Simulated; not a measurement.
# Field gradients of LiH2BrO from run to run

Cell of run 1: a computed structure from the Materials Project (it need not be an observed phase), taken as it stands.

Space group Cmcm (No. 63); a = 8.1283, b = 8.2011, c = 8.0465 Å.

```
site  Wyckoff  site symmetry       x       y       z
 Li1       4a          2/m..  0.0000  0.0000  0.0000
 Li3       4c            m2m  0.5000  0.8172  0.2500
   H      16h              1  0.4052  0.8046  0.9413
  Br       8g            ..m  0.2485  0.0288  0.2500
   O       8f            m..  0.5000  0.7553  0.0003
```

One atom of each set is listed; the run and its k-mesh use a cell of 20 atoms with edges of 5.77, 5.77, 8.05 Å.

All runs are DFT with the program (plane waves and PAW, scalar-relativistic unless spin–orbit coupling is named, Γ-centred meshes, Fermi–Dirac smearing where given) in this cell.

Run 1: PBE, atoms as given; 420 eV, 4×4×3 k-points, smearing 0.02 eV.
Run 2: r2SCAN, atoms as given; 500 eV, 4×4×3 k-points, smearing 0.02 eV.
Run 3: PBE, gradients read without the response of the cores, atoms as given; 420 eV, 4×4×3 k-points, smearing 0.02 eV.

```json
{"run": "1", "H V_zz (η)": "3.42 (0.12)", "Br V_zz (η)": "2.26 (0.75)", "O V_zz (η)": "-13.63 (0.75)"}
{"run": "2", "H V_zz (η)": "?", "Br V_zz (η)": "?", "O V_zz (η)": "?"}
{"run": "3", "H V_zz (η)": "3.42 (0.12)", "Br V_zz (η)": "2.14 (0.76)", "O V_zz (η)": "-13.99 (0.75)"}
```

V_zz in 10²¹ V/m²; 3 of the 5 sets of like atoms are followed.

Q: Estimate the row of run 2.

A: H: 3.33 (0.13); Br: 2.09 (0.69); O: -14.09 (0.75). It lies nearest to run 3, from whose tensors on these sites it differs by 0.19 at most (largest principal value of the difference, on Br). Taken one at a time, the functional (r2SCAN with its higher cutoff) moves the tensors on these sites by up to 0.46 (largest principal value of the change, on O), the response of the cores by 0.36 (O).

The lattice is static: at room temperature water may turn and average the couplings of its hydrogen. In run 2 the atoms aren't at the calculated equilibrium (largest force 0.64 eV/Å).

Time and hardware: 3 timed runs behind this (inputs of 20 atoms) took 13 to 36 s of wall time each, on one thread of Arm Neoverse V2. Launch command: `dft run input.yaml --threads 1 --pin off --max-ram 2560MiB --backend cpu --events-out ev --progress --plain --runs-dir out`. The hosts were shared with other jobs. The program was a development build.
